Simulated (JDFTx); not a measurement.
Crystal: NbRu.

```
Ru Nb
1.0
     3.18400    0.00000    0.00000
     0.00000    3.18400    0.00000
     0.00000    0.00000    3.18400
Ru Nb
1 1
Direct
  0.50000 0.50000 0.50000
  0.00000 0.00000 0.00000
```

```yaml
Program: JDFTx 1.7.0 (patched build)
Task: single point
Functional: PBE
Potentials_or_basis: PseudoDojo-SR-PBE-0.5-standard
Cutoff: 1143 eV
Density_cutoff: 4572 eV
k_mesh: 8 × 8 × 8
Occupations: fermi-dirac, width 0.05 eV
Spin: no spin polarisation
```

On this cell: pressure -1.8 GPa; largest force zero by symmetry; band gap on the k mesh none (metal or under the smearing width).

The same run follows on a disturbed copy (atoms moved at random, drawn with an rms of 0.05 Å):

```xyz
2
Lattice="3.1840 0.0000 0.0000 0.0000 3.1840 0.0000 0.0000 0.0000 3.1840" Properties=species:S:1:pos:R:3 pbc="T T T"
Ru    1.6034    1.6182    1.6221
Nb    0.0270   -0.0003    0.0030
```

What changes?

The energy (extrapolated to zero smearing) moves by +0.9 meV/atom; pressure -1.7 GPa; largest force 0.087 eV/Å; band gap on the k mesh none (metal or under the smearing width).

Forces on the atoms (eV/Å):
```
Ru   0.032 -0.058 -0.058
Nb  -0.033  0.055  0.056
```

Caveats: forces may be off by hundredths of an eV/Å (some runs).

Cost: of two timed runs behind this (PBE single point; inputs of 2 atoms), the shorter needed 71 s of wall time and the longer 9.3 min, on one thread of Arm Neoverse V2. Launch command: `jdftx -c 1 -i NbRu.in -o NbRu.out`. The hosts were shared, so the times are rough.
